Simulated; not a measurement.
Single points with PBE, PAW, spin-restricted, at the geometries given.

Problem. Which of them gave these results: gap on the mesh 2.29 eV, pressure 2.4 GPa, largest force 0.00 eV/Å, largest positive Bader charge +1.46 e?
A.
TiB2 (420 eV, 13×13×10 mesh on the cell that ran, as a rule the primitive one, fermi-dirac 0.0451 eV)
Space group P6/mmm (No. 191). a = 3.044 Å, b = 3.044 Å, c = 3.244 Å, α = 90.00°, β = 90.00°, γ = 120.00°
| atom | site | symmetry | x | y | z |
| --- | --- | --- | --- | --- | --- |
| Ti | 1a | 6/mmm | 0.0000 | 0.0000 | 0.0000 |
| B | 2d | -6m2 | 0.3333 | 0.6667 | 0.5000 |
B.
CsCl (420 eV, 7×7×7 mesh on the cell that ran, as a rule the primitive one, cold 0.0818 eV)
```cif
data_structure
_symmetry_space_group_name_H-M 'Fm-3m'
_symmetry_Int_Tables_number 225
_cell_length_a 6.7846
_cell_length_b 6.7846
_cell_length_c 6.7846
_cell_angle_alpha 90.000
_cell_angle_beta 90.000
_cell_angle_gamma 90.000
_cell_volume 312.30
loop_
_atom_site_label
_atom_site_type_symbol
_atom_site_symmetry_multiplicity
_atom_site_Wyckoff_symbol
_atom_site_fract_x
_atom_site_fract_y
_atom_site_fract_z
_atom_site_occupancy
Cs1 Cs 4 a 0.00000 0.00000 0.00000 1
Cl1 Cl 4 b 0.50000 0.00000 0.00000 1
```
C.
CaS (420 eV, 8×8×8 mesh on the cell that ran, as a rule the primitive one, fermi-dirac 0.1 eV)
```
Ca S
1.0
     0.00000    2.81850    2.81850
     2.81850    0.00000    2.81850
     2.81850    2.81850    0.00000
Ca S
1 1
Direct
  0.00000 0.00000 0.00000
  0.50000 0.50000 0.50000
```

Solution. C. The others gave TiB2: no gap, -3.4 GPa; CsCl: gap 5.16 eV, 2.1 GPa.

Origins: TiB2, a database entry at a rescaled volume; CsCl, a known structure type with other elements, at an estimated volume; CaS, a database entry at a rescaled volume.

Timing: 3 timed runs behind this (inputs of 2 to 3 atoms) took 16 to 27 s of wall time each, on one thread (processor not recorded). The program was a development build.
